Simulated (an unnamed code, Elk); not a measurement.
## EuN: near-edge spectrum at the N K edge

```yaml
crystal:
  lattice:
    - [0.00000, 2.53470, 2.53470]
    - [2.53470, 0.00000, 2.53470]
    - [2.53470, 2.53470, 0.00000]
  atoms:
    - { symbol: Eu, position: [0.00000, 0.00000, 0.00000] }
    - { symbol: N, position: [0.50000, 0.50000, 0.50000] }
```

Atoms are numbered in the order listed.

Structure from Materials Project entry mp-20340 (possibly hypothetical), not relaxed further.

Where the f shell is localised, expect the real compound to differ from this run without U.

Runs of this kind can end on a higher state of the open shell or of the magnetic order, so this needn't be the ground state of the method.

Spin–orbit coupling is left out, though it moves levels of the heavy atoms by tenths of an eV or more.

The calculation used DFT, PBE, all-electron APW+lo, Dirac cores, scalar-relativistic bands (Elk 11.2.3 with local patches).

Numerical set-up: a Γ-centred 10×10×10 k mesh, Fermi–Dirac smearing of 0.272 eV, R·Kmax = 8 on the mean sphere radius, lmax = 10, spin-polarised from start moments Eu1 up, N2 down, ending with a cell moment of 6.07 μB; the unnamed code's LAPW agrees with Elk's plain run of this crystal in finding no gap and within 0.2 μB a magnetic atom in the moment (where the two part, Elk's levels and gaps are left out).

The N 1s shell is put among the bands by a local orbital, and Im ε is summed over dipole transitions between independent particles: no core hole and no many-body shifts, Lorentzian width 0.27 eV, then smoothed by a Gaussian of σ = 0.45 eV. The mean is that of the xx, yy and zz components. Energies count from the threshold (the core level to the lowest empty state), 375 eV on the Kohn–Sham scale; measured edges lie higher. Heights depend on the basis, and the smearing of the occupations adds weight just under the threshold. Peak positions grow less certain, by 1 to 2 eV, past some 12 eV over an onset, and fine ripples come from the finite k mesh.

Where do the distinct peaks (prominence of 5 units or more within the range shown) of the orientation-averaged spectrum lie (height, with the largest as 100)?

0.2 eV (32), 6.1 eV (92), 10.4 eV (100), 16.3 eV (34).

Tabulate the spectrum, scaled to 100 at the maximum of the mean.


```
E − threshold (eV)  mean
              -1.3     9
              -0.7    19
              -0.1    30
               0.6    30
               1.2    21
               1.8    20
               2.5    25
               3.1    32
               3.7    42
               4.4    55
               5.0    71
               5.6    87
               6.3    91
               6.9    84
               7.5    72
               8.2    65
               8.8    67
               9.5    80
              10.1    96
              10.7    98
              11.4    83
              12.0    71
              12.6    63
              13.3    51
              13.9    37
              14.5    30
              15.2    29
              15.8    32
              16.4    33
              17.1    27
              17.7    18
```

Wall-clock with 2 atoms in the input: unnamed code, 52 s on one thread (processor not recorded). Time covers all that its run computed. The unnamed code was a development build.
